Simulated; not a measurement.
# Rh2O3: field gradients at two levels of theory

Cell: a Materials Project structure (computed, not necessarily an observed phase), its atoms then relaxed with PBE in this cell.

Space group R-3c:H (No. 167); a = 5.1432, c = 13.8875 Å, γ = 120.00°.

```csv
site,Wyckoff,site symmetry,x,y,z
Rh,12c,3.,0.0000,0.0000,0.3495
O,18e,.2,0.6334,0.6667,0.9167
```

One atom of each set is listed; the run and its k-mesh use a cell of 10 atoms with edges of 5.50, 5.50, 5.50 Å.

First run. All values are calculated (DFT, PBE, plane waves and PAW, scalar-relativistic, 420 eV cutoff, Γ-centred 6×6×6 k-points, Fermi–Dirac smearing 0.01 eV), not measured.

```
site  V_zz (10²¹ V/m²)     η
  Rh              0.12  0.00
   O             -5.29  0.27
```

Second run. The same atoms and settings, except that the functional is r2SCAN and the cutoff is 500 eV.

Q: What does the second run give?

A: 

| site | V_zz | η | change of V_zz |
| --- | --- | --- | --- |
| Rh | 0.090 | 0.00 | -0.03 |
| O | -5.33 | 0.30 | -0.04 |

The largest change of V_zz is on O, from -5.29 to -5.33. In per cent, |V_zz| changes by +1 on O (all sites that start above 0.5).

Without spin–orbit coupling (the program notes it for Rh) the gradients can shift by some per cent, and by up to a factor of two, as the program warns. With these PAW files V_zz is typically within 2 to 3 % of all-electron values, but misses above 10 % occur on Rh.
For the first run: At this cell the PBE pressure is 5 GPa, so with PBE the cell would grow if it were relaxed. The entry's cell may itself be off. With a gap of 0.6 eV on this mesh, small gradients can still move by 0.1 × 10²¹ V/m² or more as the k-mesh gets denser.
For the second run: With a gap of 1.0 eV on this mesh, small gradients can still move by 0.1 × 10²¹ V/m² or more as the k-mesh gets denser.

Cost: of two timed runs behind this (inputs of 10 atoms), the shorter needed 24 s of wall time and the longer 28 s, on one thread of Arm Neoverse V2. Launch command: `dft run input.yaml --threads 1 --pin off --max-ram 3072MiB --backend cpu --events-out ev --progress --plain --runs-dir out`. The hosts were shared, and the program was a development build.
